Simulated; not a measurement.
A crystal relaxed with r2SCAN has space group I4mm (No. 107) and a = 3.849 Å, c = 12.573 Å.

| atom | site | x | y | z |
| --- | --- | --- | --- | --- |
| Sr | 2a | 0.5000 | 0.5000 | 0.1419 |
| La | 2a | 0.0000 | 0.0000 | 0.3583 |
| Xx | 2a | 0.0000 | 0.0000 | 0.0066 |
| O | 4b | 0.0000 | 0.5000 | 0.4950 |
| O | 2a | 0.5000 | 0.5000 | 0.3351 |
| O | 2a | 0.0000 | 0.0000 | 0.1681 |

With r2SCAN the valence top lies at S₀–Γ (0.54 of the way from S₀) and the conduction bottom at M, 3.75 eV higher; the smallest vertical gap, at M, is 3.98 eV. HSE06 gives an indirect gap of 4.78 eV, from S₀–Γ (0.54 of the way from S₀) to M; the least direct gap is 5.03 eV at M. With PBE the valence top lies at S₀–Γ (0.50 of the way from S₀) and the conduction bottom at M, 3.30 eV higher; the smallest vertical gap, at M, is 3.53 eV. Meshes: r2SCAN 10×10×10, HSE06 6×6×6, PBE 10×10×10.

**Question.** Which element is Xx?
A. Tl
B. Al
C. Ga
D. In

**Answer.** C. Xx is Ga: SrLaGaO4 (I4mm) from a database of computed structures. Sr is surrounded by 9 O at 2.43–2.74 Å; La is surrounded by 9 O at 2.39–2.74 Å; Ga is surrounded by 6 O at 1.93–2.16 Å; O is surrounded by 2 Ga at 1.93 Å and 2 La at 2.58 Å and 2 Sr at 2.67 Å; O is surrounded by 1 Ga at 2.16 Å and 1 Sr at 2.43 Å and 4 La at 2.74 Å; O is surrounded by 1 Ga at 2.03 Å and 1 La at 2.39 Å and 4 Sr at 2.74 Å.

Spin-unpolarised throughout; all numbers are computed.

Spin-orbit coupling is left out.

Where an edge lies off the special points, it is a point of the mesh or the k point where a search put PBE's edge or least direct gap, reused for the other functionals, whose own edges may lie a little apart; PBE's own value is read along its path and can be a few hundredths of an eV high.

Timing: 7 timed runs behind this (inputs of 7 atoms) needed 18 s to 3.9 min of wall time each (median 87 s), on 2 threads of AMD EPYC 7R13 (Zen 3), plus one NVIDIA H100 GPU for 2 of the runs. Among them: PBE band structure, 22 s on 2 threads; r2SCAN single point, 37 s on 2 threads; PBE relaxation, 87 s on 2 threads; r2SCAN relaxation, 2.5 min on 2 threads; HSE06 single point, 3.9 min on one NVIDIA H100 GPU, with 2 threads. The times give a sense of scale, and aren't a controlled comparison. The hosts were shared, and the program was a development build.
